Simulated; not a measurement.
All numbers below come from DFT PBE, scalar-relativistic, plane waves, PAW. All cells share a 420 eV cutoff and Γ-centred k meshes spaced at most about 0.3 Å⁻¹ (2π included). Spin is collinear.

All energies are static (0 K, no zero-point motion).

Two relaxed structures of CrCl3:

A. (parallel moments up to 2.7 μB)

```cif
data_structure
_symmetry_space_group_name_H-M 'C2/m'
_symmetry_Int_Tables_number 12
_cell_length_a 6.0625
_cell_length_b 10.4997
_cell_length_c 6.9488
_cell_angle_alpha 90.000
_cell_angle_beta 105.885
_cell_angle_gamma 90.000
_cell_volume 425.43
loop_
_atom_site_label
_atom_site_type_symbol
_atom_site_symmetry_multiplicity
_atom_site_Wyckoff_symbol
_atom_site_fract_x
_atom_site_fract_y
_atom_site_fract_z
_atom_site_occupancy
Cr1 Cr 4 h 0.50000 0.33334 0.50000 1
Cl1 Cl 8 j 0.25734 0.18009 0.30033 1
Cl2 Cl 4 i 0.79749 0.00000 0.30022 1
```

B. (parallel moments up to 2.7 μB)

```cif
data_structure
_symmetry_space_group_name_H-M 'P3_212'
_symmetry_Int_Tables_number 153
_cell_length_a 6.0616
_cell_length_b 6.0616
_cell_length_c 20.4814
_cell_angle_alpha 90.000
_cell_angle_beta 90.000
_cell_angle_gamma 120.000
_cell_volume 651.73
loop_
_atom_site_label
_atom_site_type_symbol
_atom_site_symmetry_multiplicity
_atom_site_Wyckoff_symbol
_atom_site_fract_x
_atom_site_fract_y
_atom_site_fract_z
_atom_site_occupancy
Cr1 Cr 3 a 0.21621 0.10810 0.00000 1
Cr2 Cr 3 a 0.88287 0.44143 0.00000 1
Cl1 Cl 6 c 0.90959 0.13482 0.06517 1
Cl2 Cl 6 c 0.54953 0.41471 0.06517 1
Cl3 Cl 6 c 0.18951 0.77476 0.06516 1
```

Task: Which form is favoured at zero pressure, and by what margin per atom?

Result: They are level within the accuracy (under 1 meV/atom apart). A has space group C2/m (No. 12), 26.6 Å³/atom and a gap of 1.68 eV on its mesh; B has space group P3_212 (No. 153), 27.2 Å³/atom and a gap of 1.72 eV. In A, around Cr lie 6 Cl at 2.36 Å; around Cl on a site of symmetry 1 lie 2 Cr at 2.36 Å; around Cl on a site of symmetry m lie 2 Cr at 2.36 Å. In B, Cr on its first site is surrounded by 6 Cl at 2.36 Å; Cr on its second site has 6 Cl at 2.36 Å; Cl on its first site has 2 Cr at 2.36 Å; 2 more sites not described. Origin: A, reached from a Materials Project cell (its symmetry changed); B, reached from a cell as deposited in COD.

No dispersion correction is applied, so the spacing and binding between layers, chains or molecules are poorly described (C2/m, P3_212), and this can change margins and order among such cells. Kohn–Sham gaps at this level usually fall short of measured ones. No Hubbard U is applied to the 3d shell of Cr. The magnetic state reached may not be the lowest. Some candidate types were left out of the draw beforehand, so a known form may be missing.
